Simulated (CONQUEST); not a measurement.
Ti2O under changes of volume

One of the cells (11.596 Å³/atom); the others are scaled copies at fixed shape and fractional positions:

```
Ti O
1.0
     2.91940    0.00000    0.00000
     0.00000    4.71300    0.00000
     0.00000    0.00000    5.05655
Ti O
4 2
Direct
  0.00000 0.72126 0.66667
  0.50000 0.72126 0.16667
  0.00000 0.27874 0.33333
  0.50000 0.27874 0.83333
  0.00000 0.00000 0.00000
  0.50000 0.00000 0.50000
```

* Program: CONQUEST 1.3
* Functional: PBE
* Potentials or basis: PseudoDojo NC PBE, DZP, grid of 32 × 60 × 60 points
* k mesh: 7 × 4 × 4
* Occupations: fermi-dirac, width 0.05 eV
* Spin: no spin polarisation

```csv
volume (Å³/atom),energy over the lowest point (meV/atom),pressure (GPa),largest force (eV/Å)
10.900,122.94,29.8,1.082
11.132,84.30,23.7,1.093
11.364,53.87,18.3,1.069
11.596,?,?,?
11.828,14.56,9.0,1.064
12.059,4.43,4.9,1.044
12.291,0.00,1.3,1.017
```

Q: What does the run at 11.596 Å³/atom give?

A: Energy over the lowest point 30.86 meV/atom; pressure 13.4 GPa; largest force 1.073 eV/Å.

Worked out: A Birch-Murnaghan fit of order 3 (a polynomial in V^(-2/3)) to the other rows has its minimum at 12.37 Å³/atom, just outside them, with B0 = V·E''(V) = 184 GPa and B' = 3.8 at fixed shape and positions, which overstates the stiffness. It gives 30.81 meV/atom at 11.596 Å³/atom, against the run's 30.86, and -dE/dV = 13.5 GPa, against 13.4.

Energies are extrapolated to zero smearing.

Caveats: the basis of atomic orbitals isn't converged, which shifts pressures, moduli and gaps; forces of over 1 eV/Å show positions far from the minimum, so gaps and moduli don't describe the material at rest.

Timing: 7 timed runs behind this (PBE equation of state) took 2.8 to 3.2 min of wall time each (median 2.9 min), on one thread of Intel Xeon Platinum 8488C (Sapphire Rapids). Launch command: `Conquest`. The hosts were shared, so the times are rough.
